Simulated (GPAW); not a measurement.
# Cu3Pd (Pm-3m) in GPAW: further runs, part 2 of 2

GPAW 26.7.0. The steps go on from the part before.

## (3) Relaxation of cell and atoms, PBEsol+D3

run.py reads:

```python
from ase import Atoms
from ase.calculators.mixing import SumCalculator
from ase.filters import FrechetCellFilter
from ase.io import write
from ase.optimize import BFGS
from dftd3.ase import DFTD3
from gpaw import GPAW, PW, setup_paths

setup_paths.insert(0, '.')

atoms = Atoms(['Pd', 'Cu', 'Cu', 'Cu'],
              cell=[[3.69, 0.0, 0.0],
                    [0.0, 3.69, 0.0],
                    [0.0, 0.0, 3.69]],
              scaled_positions=[[0.0, 0.0, 0.0],
                                [0.5, 0.5, 0.0],
                                [0.5, 0.0, 0.5],
                                [0.0, 0.5, 0.5]],
              pbc=True)

calc = GPAW(mode=PW(600),
            xc='PBEsol',
            kpts={'size': (7, 7, 7), 'gamma': True},
            occupations={'name': 'fermi-dirac', 'width': 0.05},
            nbands=45,
            convergence={'density': 1e-05, 'forces': 0.0001},
            maxiter=150,
            txt='gpaw.txt')
atoms.calc = SumCalculator([calc, DFTD3(method='pbesol', damping='d3zero')])
opt = BFGS(FrechetCellFilter(atoms), trajectory='relax.traj', logfile='-')
done = opt.run(fmax=0.02, steps=60)
calc.write('gs.gpw')
write('result.traj', atoms)
print('Converged:', done)
print('Cell:', atoms.cell.cellpar().round(4))
print('Volume:', round(atoms.get_volume(), 4))
print(atoms.get_scaled_positions().round(5))
```

Potentials or basis: PAW data sets generated in the run's folder for this functional, pw.

The run is started by

```console
$ gpaw-setup -f PBEsol Cu Pd
$ OMP_NUM_THREADS=1 python run.py
```

gpaw.txt:

```text
__  _  _
 | _ |_)|_||  |
 |__||  | ||/\| - 26.7.0

Input parameters:
  mode=PW(ecut=600.0),
  convergence={'density': 1e-05, 'forces': 0.0001},
  kpts=MonkhorstPack(size=(7, 7, 7), gamma=True),
  maxiter=150,
  nbands=45,
  occupations=Occupations(name='fermi-dirac', width=0.05),
  xc=XC(name='PBEsol')

Diagonalizing LCAO Hamiltonian
Converting LCAO to pw mode
   .--------.
  /|        |
 * |        |
 | |        |
 |Cu        |
 | .-Cu-----.
 |/   Cu   /
 Pd-------*

Atoms  # Å, Bohr magnetons
|   | symbol |        x |        y |        z |    initial magnetic moments |
|---|--------|----------|----------|----------|-----------------------------|
| 0 |     Pd | 0.000000 | 0.000000 | 0.000000 | ( 0.0000,  0.0000,  0.0000) |
| 1 |     Cu | 1.845000 | 1.845000 | 0.000000 | ( 0.0000,  0.0000,  0.0000) |
| 2 |     Cu | 1.845000 | 0.000000 | 1.845000 | ( 0.0000,  0.0000,  0.0000) |
| 3 |     Cu | 0.000000 | 1.845000 | 1.845000 | ( 0.0000,  0.0000,  0.0000) |

Unit cell  # Å
| periodic |        x |        y |        z |  lengths |    angles |
|----------|----------|----------|----------|----------|-----------|
|      yes | 3.690000 | 0.000000 | 0.000000 | 3.690000 | 90.000000 |
|      yes | 0.000000 | 3.690000 | 0.000000 | 3.690000 | 90.000000 |
|      yes | 0.000000 | 0.000000 | 3.690000 | 3.690000 | 90.000000 |

Number of symmetries: 48
Symmetry operations  # r_c * U_cc + t_c -> r_c
|    | kind |            matrix            |
|----|------|------------------------------|
|  0 |  E   |  1, 0, 0,  0, 1, 0,  0, 0, 1 |
|  1 |  σ   |  1, 0, 0,  0, 1, 0,  0, 0,-1 |
|  2 |  σ   |  1, 0, 0,  0, 0, 1,  0, 1, 0 |
|  3 |  C4  |  1, 0, 0,  0, 0, 1,  0,-1, 0 |
|  4 |  C4  |  1, 0, 0,  0, 0,-1,  0, 1, 0 |
|  5 |  σ   |  1, 0, 0,  0, 0,-1,  0,-1, 0 |
|  6 |  σ   |  1, 0, 0,  0,-1, 0,  0, 0, 1 |
|  7 |  C2  |  1, 0, 0,  0,-1, 0,  0, 0,-1 |
|  8 |  σ   |  0, 1, 0,  1, 0, 0,  0, 0, 1 |
[... 253 lines left out ...]
        Cu
            Cu
             Cu
       Pd

Atoms  # Å, Bohr magnetons
[... 287 lines left out ...]
| 2 |     Cu | 1.808977 | -0.000000 | 1.808977 | ( 0.0000,  0.0000,  0.0000) |
| 3 |     Cu | 0.000000 |  1.808977 | 1.808977 | ( 0.0000,  0.0000,  0.0000) |

Unit cell  # Å
| periodic |        x |         y |         z |  lengths |    angles |
|----------|----------|-----------|-----------|----------|-----------|
|      yes | 3.617953 | -0.000000 | -0.000000 | 3.617953 | 90.000000 |
|      yes | 0.000000 |  3.617953 |  0.000000 | 3.617953 | 90.000000 |
|      yes | 0.000000 | -0.000000 |  3.617953 | 3.617953 | 90.000000 |

Number of symmetries: 48
Symmetry operations  # r_c * U_cc + t_c -> r_c
|    | kind |            matrix            |
|----|------|------------------------------|
|  0 |  E   |  1, 0, 0,  0, 1, 0,  0, 0, 1 |
|  1 |  σ   |  1, 0, 0,  0, 1, 0,  0, 0,-1 |
|  2 |  σ   |  1, 0, 0,  0, 0, 1,  0, 1, 0 |
|  3 |  C4  |  1, 0, 0,  0, 0, 1,  0,-1, 0 |
|  4 |  C4  |  1, 0, 0,  0, 0,-1,  0, 1, 0 |
|  5 |  σ   |  1, 0, 0,  0, 0,-1,  0,-1, 0 |
|  6 |  σ   |  1, 0, 0,  0,-1, 0,  0, 0, 1 |
|  7 |  C2  |  1, 0, 0,  0,-1, 0,  0, 0,-1 |
|  8 |  σ   |  0, 1, 0,  1, 0, 0,  0, 0, 1 |
[... 232 lines left out ...]
No gap
No difference between direct/indirect transitions

Stress tensor  # eV/Ang^3
|         x |         y |         z |
|-----------|-----------|-----------|
| -0.047787 | -0.000000 | -0.000000 |
| -0.000000 | -0.047787 | -0.000000 |
| -0.000000 | -0.000000 | -0.047787 |

Forces  # eV/Ang
|        x |        y |        z |
|----------|----------|----------|
| -0.00000 |  0.00000 | -0.00000 |  # Pd   0
|  0.00000 |  0.00000 |  0.00000 |  # Cu   1
|  0.00000 | -0.00000 |  0.00000 |  # Cu   2
| -0.00000 | -0.00000 | -0.00000 |  # Cu   3

Interpolating wave functions to new cell

        Cu
            Cu
             Cu
       Pd

Atoms  # Å, Bohr magnetons
|   | symbol |        x |         y |        z |    initial magnetic moments |
|---|--------|----------|-----------|----------|-----------------------------|
| 0 |     Pd | 0.000000 |  0.000000 | 0.000000 | ( 0.0000,  0.0000,  0.0000) |
| 1 |     Cu | 1.811779 |  1.811779 | 0.000000 | ( 0.0000,  0.0000,  0.0000) |
| 2 |     Cu | 1.811779 | -0.000000 | 1.811779 | ( 0.0000,  0.0000,  0.0000) |
| 3 |     Cu | 0.000000 |  1.811779 | 1.811779 | ( 0.0000,  0.0000,  0.0000) |

Unit cell  # Å
| periodic |        x |         y |        z |  lengths |    angles |
|----------|----------|-----------|----------|----------|-----------|
|      yes | 3.623558 | -0.000000 | 0.000000 | 3.623558 | 90.000000 |
|      yes | 0.000000 |  3.623558 | 0.000000 | 3.623558 | 90.000000 |
|      yes | 0.000000 | -0.000000 | 3.623558 | 3.623558 | 90.000000 |

Number of symmetries: 48
Symmetry operations  # r_c * U_cc + t_c -> r_c
|    | kind |            matrix            |
|----|------|------------------------------|
|  0 |  E   |  1, 0, 0,  0, 1, 0,  0, 0, 1 |
|  1 |  σ   |  1, 0, 0,  0, 1, 0,  0, 0,-1 |
|  2 |  σ   |  1, 0, 0,  0, 0, 1,  0, 1, 0 |
|  3 |  C4  |  1, 0, 0,  0, 0, 1,  0,-1, 0 |
|  4 |  C4  |  1, 0, 0,  0, 0,-1,  0, 1, 0 |
|  5 |  σ   |  1, 0, 0,  0, 0,-1,  0,-1, 0 |
|  6 |  σ   |  1, 0, 0,  0,-1, 0,  0, 0, 1 |
|  7 |  C2  |  1, 0, 0,  0,-1, 0,  0, 0,-1 |
|  8 |  σ   |  0, 1, 0,  1, 0, 0,  0, 0, 1 |
[... 230 lines left out ...]
No gap
No difference between direct/indirect transitions

Stress tensor  # eV/Ang^3
|         x |         y |         z |
|-----------|-----------|-----------|
| -0.041708 | -0.000000 |  0.000000 |
| -0.000000 | -0.041708 | -0.000000 |
|  0.000000 | -0.000000 | -0.041708 |

Forces  # eV/Ang
|        x |        y |        z |
|----------|----------|----------|
|  0.00000 |  0.00000 |  0.00000 |  # Pd   0
|  0.00000 |  0.00000 |  0.00000 |  # Cu   1
|  0.00000 | -0.00000 | -0.00000 |  # Cu   2
| -0.00000 | -0.00000 |  0.00000 |  # Cu   3

# Writing to gs.gpw (mode='')
```

Results:

* Free energy: -19.6445 eV
* Relaxed volume: 11.89 Å³/atom
* Relaxed cell: a = 3.624 Å, b = 3.624 Å, c = 3.624 Å, α = 90.00°, β = 90.00°, γ = 90.00°
* Space group after relaxing (to 0.05 Å): Pm-3m (No. 221)
* Energy gained by relaxing: 19.1 meV/atom
* Ionic steps: 4
* Pressure after relaxing: -0.1 GPa
* Band gap on the k mesh: none (metal or under the smearing width)
* Dispersion energy per atom: -0.500 eV

The path:
```csv
step,energy change (eV),largest force (eV/Å),pressure (GPa),volume (Å³)
1,0.0000,0.0000,-8.89,50.24
2,-0.0192,0.0000,-7.82,49.87
3,-0.0755,0.0000,0.81,47.36
4,-0.0762,0.0000,-0.06,47.58
```

Final structure:
```xyz
4
Lattice="3.6236 0.0000 0.0000 0.0000 3.6236 0.0000 0.0000 0.0000 3.6236" Properties=species:S:1:pos:R:3 pbc="T T T"
Pd    0.0000    0.0000    0.0000
Cu    1.8118    1.8118    0.0000
Cu    1.8118    0.0000    1.8118
Cu    0.0000    1.8118    1.8118
```

Caveat: with these Cu and Au data sets, volumes or pressures lay over 1.5 % or 2 GPa off other programs in two to four cells of ten; the real-space grid changes only in steps as the cell moves; pairwise dispersion overbinds metals, which lowers pressure and volume.

## (4) Relaxation of cell and atoms, PBEsol+D3(BJ)

run.py: that of step 3 with these lines changed.

```diff
@@ -28,3 +28,3 @@
             txt='gpaw.txt')
-atoms.calc = SumCalculator([calc, DFTD3(method='pbesol', damping='d3zero')])
+atoms.calc = SumCalculator([calc, DFTD3(method='pbesol', damping='d3bj')])
 opt = BFGS(FrechetCellFilter(atoms), trajectory='relax.traj', logfile='-')
```

The run is started by

```console
$ gpaw-setup -f PBEsol Cu Pd
$ OMP_NUM_THREADS=1 python run.py
```

The run converged. Its results:

```
Free energy                            : -19.9493 eV
Relaxed volume                         : 11.83 Å³/atom
Relaxed cell                           : a = 3.617 Å, b = 3.617 Å, c = 3.617 Å, α = 90.00°, β = 90.00°, γ = 90.00°
Space group after relaxing (to 0.05 Å) : Pm-3m (No. 221)
Energy gained by relaxing              : 24.3 meV/atom
Ionic steps                            : 4
Pressure after relaxing                : -0.1 GPa
Band gap on the k mesh                 : none (metal or under the smearing width)
Dispersion energy per atom             : -0.579 eV
```

Step by step:
| step | energy change (eV) | largest force (eV/Å) | pressure (GPa) | volume (Å³) |
| --- | --- | --- | --- | --- |
| 1 | 0.0000 | 0.0000 | -10.21 | 50.24 |
| 2 | -0.0253 | 0.0000 | -8.96 | 49.81 |
| 3 | -0.0960 | 0.0000 | 1.09 | 47.04 |
| 4 | -0.0971 | 0.0000 | -0.09 | 47.32 |

Final structure:
```
Pd Cu
1.0
     3.61706    0.00000    0.00000
     0.00000    3.61706    0.00000
     0.00000    0.00000    3.61706
Pd Cu
1 3
Direct
  0.00000 0.00000 0.00000
  0.50000 0.50000 0.00000
  0.50000 0.00000 0.50000
  0.00000 0.50000 0.50000
```

Levels at points of the mesh, in eV from the Fermi level:
| k point | band 21 | band 22 | band 23 | band 24 | band 25 | band 26 | band 27 | band 28 |
| --- | --- | --- | --- | --- | --- | --- | --- | --- |
| (0.00, 0.00, 0.00) | -0.87 | -0.39 | -0.39 | -0.39 | 2.00 | 2.00 | 2.00 | 8.69 |

Caveat: with these Cu and Au data sets, volumes or pressures lay over 1.5 % or 2 GPa off other programs in two to four cells of ten; the real-space grid changes only in steps as the cell moves; pairwise dispersion overbinds metals, which lowers pressure and volume.

## (5) The runs side by side

| level | gap on the mesh (eV) | pressure (GPa) | relaxed volume (Å³/atom) |
| --- | --- | --- | --- |
| PBEsol | none | 0.1 | 12.31 |
| PBEsol+D3 | none | -0.1 | 11.89 |
| PBEsol+D3(BJ) | none | -0.1 | 11.83 |

Alike in all rows: task relaxation of cell and atoms; potentials or basis PAW data sets generated in the run's folder for this functional, pw; no spin polarisation; cell relaxed; k mesh 7 × 7 × 7; cutoff (eV) 600; smearing fermi-dirac 0.05 eV.

Caveats: with these Cu and Au data sets, volumes or pressures lay over 1.5 % or 2 GPa off other programs in two to four cells of ten; the real-space grid changes only in steps as the cell moves; pairwise dispersion overbinds metals, which lowers pressure and volume (some runs).

Absolute energies hang on the potentials; compare differences alone.
